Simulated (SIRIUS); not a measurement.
# In2Au (Fm-3m) in SIRIUS: equation of state, part 2 of 4

SIRIUS 7.12.0. The steps go on from the part before.

**3. Equation of state, PBEsol, 21.99 Å³/atom (volume scaled by 0.96)**

Contents of sirius.json:

```json
{
  "control": {
    "processing_unit": "cpu",
    "std_evp_solver_name": "lapack",
    "gen_evp_solver_name": "lapack",
    "verbosity": 2,
    "print_forces": false,
    "ortho_rf": true,
    "use_second_variation": true,
    "rmt_max": 3.0,
    "num_bands_to_print": 24,
    "save_wf": true
  },
  "parameters": {
    "electronic_structure_method": "full_potential_lapwlo",
    "xc_functionals": ["XC_GGA_X_PBE_SOL", "XC_GGA_C_PBE_SOL"],
    "core_relativity": "dirac",
    "valence_relativity": "iora",
    "num_fv_states": 48,
    "smearing": "fermi_dirac",
    "smearing_width": 0.0018374661,
    "pw_cutoff": 20,
    "gk_cutoff": 3.52,
    "lmax_apw": 11,
    "lmax_rho": 8,
    "lmax_pot": 8,
    "num_mag_dims": 0,
    "auto_rmt": 0,
    "ngridk": [7, 7, 7],
    "shiftk": [0, 0, 0],
    "num_dft_iter": 80,
    "energy_tol": 1e-07,
    "density_tol": 1e-05,
    "use_symmetry": true
  },
  "settings": {"tol_ne": 1e-10},
  "iterative_solver": {"type": "exact"},
  "mixer": {"type": "anderson", "beta": 0.5, "max_history": 8},
  "unit_cell": {
    "lattice_vectors": [[0.0, 6.0604691877, 6.0604691877], [6.0604691877, 0.0, 6.0604691877], [6.0604691877, 6.0604691877, 0.0]],
    "atom_types": ["Au", "In"],
    "atom_files": {"Au": "Au.json", "In": "In.json"},
    "atoms": {"Au": [[0.0, 0.0, 0.0]], "In": [[0.75, 0.75, 0.75], [0.25, 0.25, 0.25]]}
  }
}
```

Contents of Au.json:

```json
{
  "name": "gold",
  "symbol": "Au",
  "number": 79,
  "mass": 196.966569,
  "rmin": 1e-06,
  "rmt": 2.61,
  "nrmt": 800,
  "rinf": 13.44,
  "core": "1s2s2p3s3p3d4s4p4d",
  "valence": [
    {"basis": [{"enu": 0.07, "dme": 0, "n": 0, "auto": 0}, {"enu": 0.07, "dme": 1, "n": 0, "auto": 0}]},
    {"l": 0, "n": 1, "basis": [{"enu": 0.17, "dme": 0, "n": 0, "auto": 0}]},
    {"l": 1, "n": 2, "basis": [{"enu": 0.17, "dme": 0, "n": 0, "auto": 0}]},
    {"l": 2, "n": 3, "basis": [{"enu": 0.17, "dme": 0, "n": 0, "auto": 0}]},
    {"l": 3, "n": 4, "basis": [{"enu": 0.17, "dme": 0, "n": 0, "auto": 0}]},
    {"l": 4, "n": 5, "basis": [{"enu": 0.17, "dme": 0, "n": 0, "auto": 0}]}
  ],
  "lo": [
    {"l": 0, "basis": [{"enu": 0.17, "dme": 0, "n": 0, "auto": 0}, {"enu": 0.17, "dme": 1, "n": 0, "auto": 0}]},
    {
      "l": 0,
      "basis": [{"enu": -3.5844, "dme": 0, "n": 5, "auto": 1}, {"enu": -3.5844, "dme": 1, "n": 5, "auto": 1}]
    },
    {
      "l": 0,
      "basis": [{"enu": -3.5844, "dme": 1, "n": 5, "auto": 1}, {"enu": 0.17, "dme": 0, "n": 0, "auto": 0}]
    },
    {"l": 0, "basis": [{"enu": 0.17, "dme": 0, "n": 0, "auto": 0}, {"enu": 2.5188, "dme": 0, "n": 0, "auto": 0}]},
    {"l": 1, "basis": [{"enu": 0.17, "dme": 0, "n": 0, "auto": 0}, {"enu": 0.17, "dme": 1, "n": 0, "auto": 0}]},
    {
      "l": 1,
      "basis": [{"enu": -1.8079, "dme": 0, "n": 5, "auto": 1}, {"enu": -1.8079, "dme": 1, "n": 5, "auto": 1}]
    },
    {
      "l": 1,
      "basis": [{"enu": -1.8079, "dme": 1, "n": 5, "auto": 1}, {"enu": 0.17, "dme": 0, "n": 0, "auto": 0}]
    },
    {"l": 1, "basis": [{"enu": 0.17, "dme": 0, "n": 0, "auto": 0}, {"enu": 2.8711, "dme": 0, "n": 0, "auto": 0}]},
    {"l": 2, "basis": [{"enu": 0.17, "dme": 0, "n": 0, "auto": 0}, {"enu": 0.17, "dme": 1, "n": 0, "auto": 0}]},
    {"l": 2, "basis": [{"enu": 0.17, "dme": 1, "n": 0, "auto": 0}, {"enu": 0.17, "dme": 2, "n": 0, "auto": 0}]},
    {"l": 2, "basis": [{"enu": 0.17, "dme": 0, "n": 0, "auto": 0}, {"enu": 2.46, "dme": 0, "n": 0, "auto": 0}]},
    {"l": 3, "basis": [{"enu": 0.17, "dme": 0, "n": 0, "auto": 0}, {"enu": 0.17, "dme": 1, "n": 0, "auto": 0}]},
    {
      "l": 3,
      "basis": [{"enu": -2.6191, "dme": 0, "n": 4, "auto": 1}, {"enu": -2.6191, "dme": 1, "n": 4, "auto": 1}]
    },
    {
      "l": 3,
      "basis": [{"enu": -2.6191, "dme": 1, "n": 4, "auto": 1}, {"enu": 0.17, "dme": 0, "n": 0, "auto": 0}]
    },
    {"l": 3, "basis": [{"enu": 0.17, "dme": 0, "n": 0, "auto": 0}, {"enu": 3.5757, "dme": 0, "n": 0, "auto": 0}]},
    {"l": 4, "basis": [{"enu": 0.17, "dme": 0, "n": 0, "auto": 0}, {"enu": 0.17, "dme": 1, "n": 0, "auto": 0}]},
    {"l": 4, "basis": [{"enu": 0.17, "dme": 0, "n": 0, "auto": 0}, {"enu": 2.9885, "dme": 0, "n": 0, "auto": 0}]}
  ],
  "free_atom": [... radial grid and density of the free atom, the start of the SCF ...]
}
```

Contents of In.json:

```json
{
  "name": "indium",
  "symbol": "In",
  "number": 49,
  "mass": 114.818,
  "rmin": 1e-06,
  "rmt": 2.51,
  "nrmt": 800,
  "rinf": 19.56,
  "core": "1s2s2p3s3p3d",
  "valence": [
    {"basis": [{"enu": 0.07, "dme": 0, "n": 0, "auto": 0}, {"enu": 0.07, "dme": 1, "n": 0, "auto": 0}]},
    {"l": 0, "n": 1, "basis": [{"enu": 0.1142, "dme": 0, "n": 0, "auto": 0}]},
    {"l": 1, "n": 2, "basis": [{"enu": 0.17, "dme": 0, "n": 0, "auto": 0}]},
    {"l": 2, "n": 3, "basis": [{"enu": 0.17, "dme": 0, "n": 0, "auto": 0}]},
    {"l": 3, "n": 4, "basis": [{"enu": 0.17, "dme": 0, "n": 0, "auto": 0}]}
  ],
  "lo": [
    {
      "l": 0,
      "basis": [{"enu": 0.1142, "dme": 0, "n": 0, "auto": 0}, {"enu": 0.1142, "dme": 1, "n": 0, "auto": 0}]
    },
    {
      "l": 0,
      "basis": [{"enu": -4.1073, "dme": 0, "n": 4, "auto": 1}, {"enu": -4.1073, "dme": 1, "n": 4, "auto": 1}]
    },
    {
      "l": 0,
      "basis": [{"enu": -4.1073, "dme": 1, "n": 4, "auto": 1}, {"enu": 0.1142, "dme": 0, "n": 0, "auto": 0}]
    },
    {
      "l": 0,
      "basis": [{"enu": 0.1142, "dme": 0, "n": 0, "auto": 0}, {"enu": 2.6538, "dme": 0, "n": 0, "auto": 0}]
    },
    {"l": 1, "basis": [{"enu": 0.17, "dme": 0, "n": 0, "auto": 0}, {"enu": 0.17, "dme": 1, "n": 0, "auto": 0}]},
    {
      "l": 1,
      "basis": [{"enu": -2.5947, "dme": 0, "n": 4, "auto": 1}, {"enu": -2.5947, "dme": 1, "n": 4, "auto": 1}]
    },
    {
      "l": 1,
      "basis": [{"enu": -2.5947, "dme": 1, "n": 4, "auto": 1}, {"enu": 0.17, "dme": 0, "n": 0, "auto": 0}]
    },
    {"l": 1, "basis": [{"enu": 0.17, "dme": 0, "n": 0, "auto": 0}, {"enu": 3.0906, "dme": 0, "n": 0, "auto": 0}]},
    {"l": 2, "basis": [{"enu": 0.17, "dme": 0, "n": 0, "auto": 0}, {"enu": 0.17, "dme": 1, "n": 0, "auto": 0}]},
    {
      "l": 2,
      "basis": [{"enu": -0.4203, "dme": 0, "n": 4, "auto": 1}, {"enu": -0.4203, "dme": 1, "n": 4, "auto": 1}]
    },
    {
      "l": 2,
      "basis": [{"enu": -0.4203, "dme": 1, "n": 4, "auto": 1}, {"enu": 0.17, "dme": 0, "n": 0, "auto": 0}]
    },
    {"l": 2, "basis": [{"enu": 0.17, "dme": 0, "n": 0, "auto": 0}, {"enu": 3.4715, "dme": 0, "n": 0, "auto": 0}]},
    {"l": 3, "basis": [{"enu": 0.17, "dme": 0, "n": 0, "auto": 0}, {"enu": 0.17, "dme": 1, "n": 0, "auto": 0}]},
    {"l": 3, "basis": [{"enu": 0.17, "dme": 0, "n": 0, "auto": 0}, {"enu": 2.9319, "dme": 0, "n": 0, "auto": 0}]}
  ],
  "free_atom": [... radial grid and density of the free atom, the start of the SCF ...]
}
```

Contents of sirius_start.json:

```json
{
  "control": {
    "processing_unit": "cpu",
    "std_evp_solver_name": "lapack",
    "gen_evp_solver_name": "lapack",
    "verbosity": 1,
    "print_forces": false,
    "ortho_rf": true,
    "use_second_variation": true,
    "rmt_max": 3.0,
    "num_bands_to_print": 24,
    "save_wf": false
  },
  "parameters": {
    "electronic_structure_method": "full_potential_lapwlo",
    "xc_functionals": ["XC_LDA_X", "XC_LDA_C_PW"],
    "core_relativity": "dirac",
    "valence_relativity": "iora",
    "num_fv_states": 48,
    "smearing": "fermi_dirac",
    "smearing_width": 0.0055123983,
    "pw_cutoff": 20,
    "gk_cutoff": 2.82,
    "lmax_apw": 11,
    "lmax_rho": 8,
    "lmax_pot": 8,
    "num_mag_dims": 0,
    "auto_rmt": 0,
    "ngridk": [3, 3, 3],
    "shiftk": [0, 0, 0],
    "num_dft_iter": 30,
    "energy_tol": 0.01,
    "density_tol": 0.05,
    "use_symmetry": true
  },
  "settings": {"tol_ne": 1e-10},
  "iterative_solver": {"type": "exact"},
  "mixer": {"type": "anderson", "beta": 0.5, "max_history": 8},
  "unit_cell": {
    "lattice_vectors": [[0.0, 6.0604691877, 6.0604691877], [6.0604691877, 0.0, 6.0604691877], [6.0604691877, 6.0604691877, 0.0]],
    "atom_types": ["Au", "In"],
    "atom_files": {"Au": "Au.json", "In": "In.json"},
    "atoms": {"Au": [[0.0, 0.0, 0.0]], "In": [[0.75, 0.75, 0.75], [0.25, 0.25, 0.25]]}
  }
}
```

Potentials or basis: all-electron FP-LAPW, apw+lo standard.

Command:

```
$ OMP_NUM_THREADS=1 sirius.scf --input=sirius_start.json --output=start.json
$ OMP_NUM_THREADS=1 sirius.scf --input=sirius.json --output=output.json --task=1
```

Run time: 86 s. Hardware: 1 thread of AMD EPYC 9R45 (Zen 5), shared host; peak memory 0.63 GiB.

Results (log left out):

```
Free energy                                       : -838216.2851 eV
Band gap on the k mesh                            : none (metal or under the smearing width)
All electrons inside the program's atomic spheres : Au 77.96; In 47.22 (radii Au 2.61, In 2.51 bohr)
```

**4. Equation of state, PBEsol, 22.45 Å³/atom (volume scaled by 0.98)**

sirius.json, as its differences from that of step 3:

```diff
@@ -39,3 +39,3 @@
   "unit_cell": {
-    "lattice_vectors": [[0.0, 6.0604691877, 6.0604691877], [6.0604691877, 0.0, 6.0604691877], [6.0604691877, 6.0604691877, 0.0]],
+    "lattice_vectors": [[0.0, 6.1022668476, 6.1022668476], [6.1022668476, 0.0, 6.1022668476], [6.1022668476, 6.1022668476, 0.0]],
     "atom_types": ["Au", "In"],
```

Contents of Au.json:

```json
{
  "name": "gold",
  "symbol": "Au",
  "number": 79,
  "mass": 196.966569,
  "rmin": 1e-06,
  "rmt": 2.61,
  "nrmt": 800,
  "rinf": 13.44,
  "core": "1s2s2p3s3p3d4s4p4d",
  "valence": [
    {"basis": [{"enu": 0.05, "dme": 0, "n": 0, "auto": 0}, {"enu": 0.05, "dme": 1, "n": 0, "auto": 0}]},
    {"l": 0, "n": 1, "basis": [{"enu": 0.15, "dme": 0, "n": 0, "auto": 0}]},
    {"l": 1, "n": 2, "basis": [{"enu": 0.15, "dme": 0, "n": 0, "auto": 0}]},
    {"l": 2, "n": 3, "basis": [{"enu": 0.15, "dme": 0, "n": 0, "auto": 0}]},
    {"l": 3, "n": 4, "basis": [{"enu": 0.15, "dme": 0, "n": 0, "auto": 0}]},
    {"l": 4, "n": 5, "basis": [{"enu": 0.15, "dme": 0, "n": 0, "auto": 0}]}
  ],
  "lo": [
    {"l": 0, "basis": [{"enu": 0.15, "dme": 0, "n": 0, "auto": 0}, {"enu": 0.15, "dme": 1, "n": 0, "auto": 0}]},
    {
      "l": 0,
      "basis": [{"enu": -3.6044, "dme": 0, "n": 5, "auto": 1}, {"enu": -3.6044, "dme": 1, "n": 5, "auto": 1}]
    },
    {
      "l": 0,
      "basis": [{"enu": -3.6044, "dme": 1, "n": 5, "auto": 1}, {"enu": 0.15, "dme": 0, "n": 0, "auto": 0}]
    },
    {"l": 0, "basis": [{"enu": 0.15, "dme": 0, "n": 0, "auto": 0}, {"enu": 2.4988, "dme": 0, "n": 0, "auto": 0}]},
    {"l": 1, "basis": [{"enu": 0.15, "dme": 0, "n": 0, "auto": 0}, {"enu": 0.15, "dme": 1, "n": 0, "auto": 0}]},
    {
      "l": 1,
      "basis": [{"enu": -1.8279, "dme": 0, "n": 5, "auto": 1}, {"enu": -1.8279, "dme": 1, "n": 5, "auto": 1}]
    },
    {
      "l": 1,
      "basis": [{"enu": -1.8279, "dme": 1, "n": 5, "auto": 1}, {"enu": 0.15, "dme": 0, "n": 0, "auto": 0}]
    },
    {"l": 1, "basis": [{"enu": 0.15, "dme": 0, "n": 0, "auto": 0}, {"enu": 2.8511, "dme": 0, "n": 0, "auto": 0}]},
    {"l": 2, "basis": [{"enu": 0.15, "dme": 0, "n": 0, "auto": 0}, {"enu": 0.15, "dme": 1, "n": 0, "auto": 0}]},
    {"l": 2, "basis": [{"enu": 0.15, "dme": 1, "n": 0, "auto": 0}, {"enu": 0.15, "dme": 2, "n": 0, "auto": 0}]},
    {"l": 2, "basis": [{"enu": 0.15, "dme": 0, "n": 0, "auto": 0}, {"enu": 2.44, "dme": 0, "n": 0, "auto": 0}]},
    {"l": 3, "basis": [{"enu": 0.15, "dme": 0, "n": 0, "auto": 0}, {"enu": 0.15, "dme": 1, "n": 0, "auto": 0}]},
    {
      "l": 3,
      "basis": [{"enu": -2.6391, "dme": 0, "n": 4, "auto": 1}, {"enu": -2.6391, "dme": 1, "n": 4, "auto": 1}]
    },
    {
      "l": 3,
      "basis": [{"enu": -2.6391, "dme": 1, "n": 4, "auto": 1}, {"enu": 0.15, "dme": 0, "n": 0, "auto": 0}]
    },
    {"l": 3, "basis": [{"enu": 0.15, "dme": 0, "n": 0, "auto": 0}, {"enu": 3.5557, "dme": 0, "n": 0, "auto": 0}]},
    {"l": 4, "basis": [{"enu": 0.15, "dme": 0, "n": 0, "auto": 0}, {"enu": 0.15, "dme": 1, "n": 0, "auto": 0}]},
    {"l": 4, "basis": [{"enu": 0.15, "dme": 0, "n": 0, "auto": 0}, {"enu": 2.9685, "dme": 0, "n": 0, "auto": 0}]}
  ],
  "free_atom": [... radial grid and density of the free atom, the start of the SCF ...]
}
```

Contents of In.json:

```json
{
  "name": "indium",
  "symbol": "In",
  "number": 49,
  "mass": 114.818,
  "rmin": 1e-06,
  "rmt": 2.51,
  "nrmt": 800,
  "rinf": 19.56,
  "core": "1s2s2p3s3p3d",
  "valence": [
    {"basis": [{"enu": 0.05, "dme": 0, "n": 0, "auto": 0}, {"enu": 0.05, "dme": 1, "n": 0, "auto": 0}]},
    {"l": 0, "n": 1, "basis": [{"enu": 0.0941, "dme": 0, "n": 0, "auto": 0}]},
    {"l": 1, "n": 2, "basis": [{"enu": 0.15, "dme": 0, "n": 0, "auto": 0}]},
    {"l": 2, "n": 3, "basis": [{"enu": 0.15, "dme": 0, "n": 0, "auto": 0}]},
    {"l": 3, "n": 4, "basis": [{"enu": 0.15, "dme": 0, "n": 0, "auto": 0}]}
  ],
  "lo": [
    {
      "l": 0,
      "basis": [{"enu": 0.0941, "dme": 0, "n": 0, "auto": 0}, {"enu": 0.0941, "dme": 1, "n": 0, "auto": 0}]
    },
    {
      "l": 0,
      "basis": [{"enu": -4.1273, "dme": 0, "n": 4, "auto": 1}, {"enu": -4.1273, "dme": 1, "n": 4, "auto": 1}]
    },
    {
      "l": 0,
      "basis": [{"enu": -4.1273, "dme": 1, "n": 4, "auto": 1}, {"enu": 0.0941, "dme": 0, "n": 0, "auto": 0}]
    },
    {
      "l": 0,
      "basis": [{"enu": 0.0941, "dme": 0, "n": 0, "auto": 0}, {"enu": 2.6338, "dme": 0, "n": 0, "auto": 0}]
    },
    {"l": 1, "basis": [{"enu": 0.15, "dme": 0, "n": 0, "auto": 0}, {"enu": 0.15, "dme": 1, "n": 0, "auto": 0}]},
    {
      "l": 1,
      "basis": [{"enu": -2.6147, "dme": 0, "n": 4, "auto": 1}, {"enu": -2.6147, "dme": 1, "n": 4, "auto": 1}]
    },
    {
      "l": 1,
      "basis": [{"enu": -2.6147, "dme": 1, "n": 4, "auto": 1}, {"enu": 0.15, "dme": 0, "n": 0, "auto": 0}]
    },
    {"l": 1, "basis": [{"enu": 0.15, "dme": 0, "n": 0, "auto": 0}, {"enu": 3.0706, "dme": 0, "n": 0, "auto": 0}]},
    {"l": 2, "basis": [{"enu": 0.15, "dme": 0, "n": 0, "auto": 0}, {"enu": 0.15, "dme": 1, "n": 0, "auto": 0}]},
    {
      "l": 2,
      "basis": [{"enu": -0.4403, "dme": 0, "n": 4, "auto": 1}, {"enu": -0.4403, "dme": 1, "n": 4, "auto": 1}]
    },
    {
      "l": 2,
      "basis": [{"enu": -0.4403, "dme": 1, "n": 4, "auto": 1}, {"enu": 0.15, "dme": 0, "n": 0, "auto": 0}]
    },
    {"l": 2, "basis": [{"enu": 0.15, "dme": 0, "n": 0, "auto": 0}, {"enu": 3.4515, "dme": 0, "n": 0, "auto": 0}]},
    {"l": 3, "basis": [{"enu": 0.15, "dme": 0, "n": 0, "auto": 0}, {"enu": 0.15, "dme": 1, "n": 0, "auto": 0}]},
    {"l": 3, "basis": [{"enu": 0.15, "dme": 0, "n": 0, "auto": 0}, {"enu": 2.9119, "dme": 0, "n": 0, "auto": 0}]}
  ],
  "free_atom": [... radial grid and density of the free atom, the start of the SCF ...]
}
```

sirius_start.json, as its differences from that of step 3:

```diff
@@ -39,3 +39,3 @@
   "unit_cell": {
-    "lattice_vectors": [[0.0, 6.0604691877, 6.0604691877], [6.0604691877, 0.0, 6.0604691877], [6.0604691877, 6.0604691877, 0.0]],
+    "lattice_vectors": [[0.0, 6.1022668476, 6.1022668476], [6.1022668476, 0.0, 6.1022668476], [6.1022668476, 6.1022668476, 0.0]],
     "atom_types": ["Au", "In"],
```

Command:

```
$ OMP_NUM_THREADS=1 sirius.scf --input=sirius_start.json --output=start.json
$ OMP_NUM_THREADS=1 sirius.scf --input=sirius.json --output=output.json --task=1
```

Wall time 75 s (1 thread of AMD EPYC 9R45 (Zen 5), shared host); peak memory 0.63 GiB.

The run converged. Its results:

```yaml
Free_energy: -838216.3169 eV
Band_gap_on_the_k_mesh: none (metal or under the smearing width)
All_electrons_inside_the_program's_atomic_spheres: Au 77.93; In 47.20 (radii Au 2.61, In 2.51 bohr)
```

(Part 2 of 4 ends here.)
